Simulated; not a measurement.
**MgAu (Pm-3m): electronic heat capacity and spin susceptibility from the density of states**

All numbers below come from DFT PBE, scalar-relativistic, plane waves, PAW.

Cutoff 420 eV; k points 14×14×14 on the computed 2-atom cell (Γ-centred); Gaussian smearing, width 0.10 eV; no spin polarisation.

Relaxed cell: Pm-3m, a = 3.306 Å, b = 3.306 Å, c = 3.306 Å, α = 90.00°, β = 90.00°, γ = 90.00°, 2 atoms in the primitive cell. Whether it is the stable form of this composition wasn't checked.

The density of states at the Fermi level is 0.573 states/eV in the cell of 2 atoms (1 formula unit; both spins, tetrahedra on a 21×21×21 mesh).

Q: What Sommerfeld coefficient and Pauli susceptibility does this give?

A: Per formula unit N(E_F) = 0.573 states/eV. γ = (π²/3) k_B² N(E_F) N_A = 2.357 mJ/(mol K²) per state/eV, so γ = 1.3 mJ/(mol K²), a mole of formula units. χ_P = μ_B² N(E_F) N_A = 3.23×10⁻⁵ emu/mol per state/eV gives 1.9×10⁻⁵ emu/mol. This is the bare band result: a measured γ of the same phase is as a rule larger by a factor 1 + λ from phonons and spin fluctuations, the spin part of χ is larger by the Stoner factor, and a measured χ also holds orbital and core terms. N(E_F) at one energy is sensitive to the mesh where the density of states has sharp peaks.

Spin-orbit coupling is left out, which matters for the bands of heavy elements.

Time and hardware: the PBE single point behind this (2 atoms in its input) took 13 s of wall time on one thread (processor not recorded). Command: `dft run input.yaml --threads 1 --pin off --max-ram 2560MiB --backend cpu --events-out ev --progress --plain --runs-dir out`. The program was a development build.
